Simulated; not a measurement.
Runs of the program on ZnNi. It takes space group P4/mmm (No. 123, tetragonal). Conventional cell: a = 2.754 Å, b = 2.754 Å, c = 3.214 Å, α = 90.00°, β = 90.00°, γ = 90.00°. Zn (site symmetry 4/mmm) is surrounded by 8 Ni at 2.52 Å and 4 Zn at 2.75 Å. Ni (site symmetry 4/mmm) has 8 Zn at 2.52 Å and 4 Ni at 2.75 Å as nearest neighbours.

```tsv
task	level	potentials or basis	spin	U	k mesh	cutoff (eV)	smearing	hubbard projectors	double counting	gap on the mesh (eV)	pressure (GPa)	moment (μB)
electron localisation function	r2SCAN+U	built-in PAW	collinear, ferromagnetic start	Ni d U = 8 eV	10 × 10 × 8	500	cold 0.05 eV	all-electron-ortho-atomic	fll (the default)	none	(a)	0.01
single point	RPBE+D4+U	SPMS NC	collinear, ferromagnetic start	Ni d U = 7 eV	10 × 10 × 8	925	methfessel-paxton 0.025 eV	atomic	fll (the default)	none	-5.8	0.00
computed Hubbard U	PBE+D3(BJ)+U	built-in PAW	collinear, random start	Ni d U = 2 eV	8 × 8 × 7	420	fermi-dirac 0.05 eV	atomic	fll (the default)	-	-10.3	0.00
atomic charges	PBEsol+D4+U	JTH PAW	collinear, ferromagnetic start	Ni d U = 7 eV	10 × 10 × 8	2400	cold 0.01 eV	all-electron-atomic	fll	none	(b)	0.00
```

Alike in all rows: cell as given.

Q: Fill in the values left out.

A: (a) -9.1; (b) -13.7.

Caveats: the magnetic or orbital state may not be the lowest; the U is typed as a test and isn't derived for this compound; the starting moments weren't kept; pairwise dispersion overbinds metals, which lowers pressure and volume (some runs); the PAW data sets come from PBE, with cores solved anew for the run's functional, which leaves a small shift of forces and pressure (some runs); the potentials were made for another functional, which shifts forces and pressure (some runs).

A gap of «none» marks a metal or a gap under the smearing width.

The runs don't all hold the same shells in valence.

Run times: 4 timed runs behind this (inputs of 2 atoms) needed 32 s to 3.2 min of wall time each, on one thread of Arm Neoverse V2. For example: RPBE+D4+U single point, 32 s. Launch command: `dft run input.yaml --threads 1 --pin off --max-ram 2560MiB --backend cpu --events-out ev --progress --plain --runs-dir out`. The hosts were shared with other jobs. The program was a development build.
